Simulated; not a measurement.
Runs of the program on TiNi. The structure is cubic, space group Pm-3m (No. 221). The conventional cell has a = 2.988 Å, b = 2.988 Å, c = 2.988 Å, α = 90.00°, β = 90.00°, γ = 90.00°. Around Ni (site symmetry m-3m) lie 8 Ti at 2.59 Å. Ti (site symmetry m-3m) has 8 Ni at 2.59 Å as nearest neighbours. The cell comes from a database or a generator and needn't be the stable form of this composition.

| level | cutoff (eV) | gap on the mesh (eV) | pressure (GPa) | moment (μB) | relaxed volume (Å³/atom) |
| --- | --- | --- | --- | --- | --- |
| revPBE | 420 | none | 0.0 | 0.00 | 13.91 |
| PBEsol | 420 | none | 0.0 | 0.00 | (a) |
| PBE | 420 | none | 0.0 | 0.00 | (b) |
| RPBE | 420 | none | 0.0 | 0.00 | 14.01 |
| r2SCAN | 500 | none | 0.0 | 0.56 | (c) |
| LDA | 420 | none | 0.0 | 0.00 | 12.67 |
| BLYP | 420 | none | 0.0 | 0.00 | 14.12 |

Alike in all rows: task relaxation of cell and atoms; potentials or basis built-in PAW; spin collinear, ferromagnetic start; cell relaxed; k mesh 9 × 9 × 9; smearing fermi-dirac 0.05 eV.

Fill in the values left out.

(a) 13.10; (b) 13.65; (c) 13.37.

Caveats: the plane-wave basis is chosen anew once the cell has moved, so the energies of steps on either side of that aren't comparable; the PAW data sets come from PBE, with cores solved anew for the run's functional, which leaves a small shift of forces and pressure (some runs); the starting moments weren't kept (some runs); the magnetic or orbital state may not be the lowest (some runs).

A gap of «none» marks a metal or a gap under the smearing width.

Wall-clock times with 2 atoms in the input: PBEsol cell relaxation, 6.5 s; LDA cell relaxation, 6.5 s; PBE cell relaxation, 8.9 s; revPBE cell relaxation, 9.4 s; RPBE cell relaxation, 9.8 s; BLYP cell relaxation, 13 s; r2SCAN cell relaxation, 18 s. They ran on 2 threads of Arm Neoverse V1. This isn't a like-for-like benchmark. The hosts were shared, so the times are rough. The program was a development build.
